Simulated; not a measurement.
## Calculated O-17 NMR of the central transition for SiO₂

Cell: a Materials Project structure (computed, not necessarily an observed phase).

```
CELL_PARAMETERS angstrom
6.87585 0.00000 0.00000
0.00000 7.01170 0.00000
0.00000 0.00000 7.01261
ATOMIC_POSITIONS crystal
Si 0.75069 0.74359 0.69514
Si 0.00766 0.55508 0.99558
Si 0.49234 0.44492 0.49558
Si 0.25069 0.75641 0.30486
Si 0.74931 0.25641 0.19514
Si 0.99234 0.05508 0.50442
Si 0.24931 0.24359 0.80486
Si 0.50766 0.94492 0.00442
O 0.05868 0.18004 0.68630
O 0.94132 0.68004 0.81370
O 0.57535 0.80375 0.83568
O 0.68967 0.07914 0.06047
O 0.07535 0.69625 0.16432
O 0.18967 0.42086 0.93953
O 0.17688 0.93034 0.43622
O 0.67688 0.56966 0.56378
O 0.44132 0.81996 0.18630
O 0.92465 0.19625 0.33568
O 0.31033 0.57914 0.43953
O 0.55868 0.31996 0.31370
O 0.32312 0.06966 0.93622
O 0.81033 0.92086 0.56047
O 0.82312 0.43034 0.06378
O 0.42465 0.30375 0.66432
```

Atoms are numbered from 1 in the order listed; like atoms form one site, named after its first atom.

Method: Kohn–Sham DFT, PBE, plane waves and PAW, scalar-relativistic, 420 eV cutoff, Γ-centred 4×4×4 k-points, Fermi–Dirac smearing 0.02 eV.

O-17 has I = 5/2 and Q = -25.58 mb (Pyykkö 2018); at 21.1 T its Larmor frequency is ν₀ = 121.8 MHz. Only the quadrupole interaction is simulated: positions count from each site's isotropic chemical shift, and J coupling is left out, as are shift anisotropy and dipolar coupling, which fast spinning averages.

Task: What does the O-17 spectrum (fast magic-angle spinning) show for each site?

Result: 

```
site                 first shell  C_Q (MHz)     η  P_Q (MHz)  δ_QIS (ppm)  breadth (kHz)
  O9  2 Si at 1.61 Å, angle 142°      -5.64  0.20       5.67        -13.0           3.58
 O11  2 Si at 1.61 Å, angle 146°      -5.75  0.15       5.77        -13.5           3.66
 O12  2 Si at 1.61 Å, angle 142°      -5.64  0.18       5.67        -13.0           3.56
 O15  2 Si at 1.61 Å, angle 146°      -5.76  0.16       5.79        -13.5           3.69
```

δ_QIS = −(ν_Q²/30ν₀²)[I(I+1) − 3/4](1 + η²/3) × 10⁶ ppm with ν_Q = 3|C_Q|/[2I(2I−1)]; it falls as 1/B₀² in ppm, and the breadth as 1/B₀ in kHz.

At O9, O11, O12 and O15 V_zz runs parallel to the line that joins its two neighbours (within 1°) in each case.

At this cell the principal stresses reach 5 GPa in size with PBE, which can matter for small gradients. The largest force is 0.3 eV/Å, so the atoms aren't at the calculated equilibrium and relaxing them would move these values.

Time and hardware: the run behind this (24 atoms in its input) needed 2.2 min of wall time on one thread of Arm Neoverse V1. Command: `dft run input.yaml --threads 1 --pin off --max-ram 2560MiB --backend cpu --events-out ev --progress --plain --runs-dir out`. The host was shared, so the time is rough. The program was a development build.
